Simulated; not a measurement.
SiO2:

```xyz
6
Lattice="-2.4773 2.4773 3.6557 2.4773 -2.4773 3.6557 2.4773 2.4773 -3.6557" Properties=species:S:1:pos:R:3 pbc="T T T"
Si    0.0000    2.4773    1.8278
Si    0.0000    0.0000    0.0000
O    -0.4795    3.7159    0.9139
O    -1.2386    1.9978    2.7418
O     1.2386    2.9568    2.7418
O     0.4795    1.2386    0.9139
```

The cell comes from a database or a generator and needn't be the stable form of this composition.

| Quantity | Value |
| --- | --- |
| Program | unnamed code |
| Task | relaxation of cell and atoms |
| Functional | BLYP |
| Dispersion | D3(BJ) |
| Potentials or basis | built-in PAW |
| Cutoff | 420 eV (not typed: the program's choice for these potentials) |
| k mesh | 8 × 8 × 8 |
| Occupations | fermi-dirac, width 0.05 eV |
| Spin | no spin polarisation |

At the start: volume 14.96 Å³/atom.

Problem. Where does the relaxation end?

Solution. It ends after 10 steps and the volume is 14.42 Å³/atom (-3.6 %); space group I-42d (No. 122, to 0.05 Å).

Step by step:
| step | energy change (eV) | largest force (eV/Å) | volume (Å³) |
| --- | --- | --- | --- |
| 1 | 0.0000 | 0.2910 | 89.74 |
| 2 | -0.0088 | 0.2068 | 90.25 |
| 3 | -0.0158 | 0.0760 | 90.72 |
| 4 | -0.0213 | 0.0586 | 90.28 |
| 5 | -0.0420 | 0.0125 | 87.82 |
| 6 | -0.0454 | 0.0085 | 87.10 |
| 7 | -0.0454 | 0.0000 | 87.12 |
| 8 | -0.0370 | 0.0002 | 87.12 |
| 9 | -0.0397 | 0.0007 | 86.54 |
| 10 | -0.0375 | 0.0008 | 86.54 |

Final structure:
```yaml
crystal:
  lattice:
    - [-2.42761, 2.42761, 3.67129]
    - [2.42761, -2.42761, 3.67129]
    - [2.42761, 2.42761, -3.67129]
  atoms:
    - { symbol: Si, position: [0.75000, 0.25000, 0.50000] }
    - { symbol: Si, position: [0.00000, 0.00000, 0.00000] }
    - { symbol: O, position: [0.87500, 0.00705, 0.63205] }
    - { symbol: O, position: [0.75705, 0.12500, 0.13205] }
    - { symbol: O, position: [0.99295, 0.62500, 0.86795] }
    - { symbol: O, position: [0.37500, 0.24295, 0.36795] }
```

Caveat: the plane-wave basis is chosen anew once the cell has moved, so the energies of steps on either side of that aren't comparable; the pressure holds a Pulay correction of +0.7 GPa for the finite cutoff; the PAW data sets come from PBE, with cores solved anew for the run's functional, which leaves a small shift of forces and pressure.

Time and hardware: the BLYP+D3(BJ) cell relaxation behind this (6 atoms in its input) took 56 s (wall time) on 2 threads of Arm Neoverse V2, with a peak memory of 0.4 GiB. The command was `dft run input.yaml --threads 2 --pin off --max-ram 5632MiB --backend cpu --events-out ev --progress --plain --runs-dir out`. The host was shared with other jobs. The program was a development build.
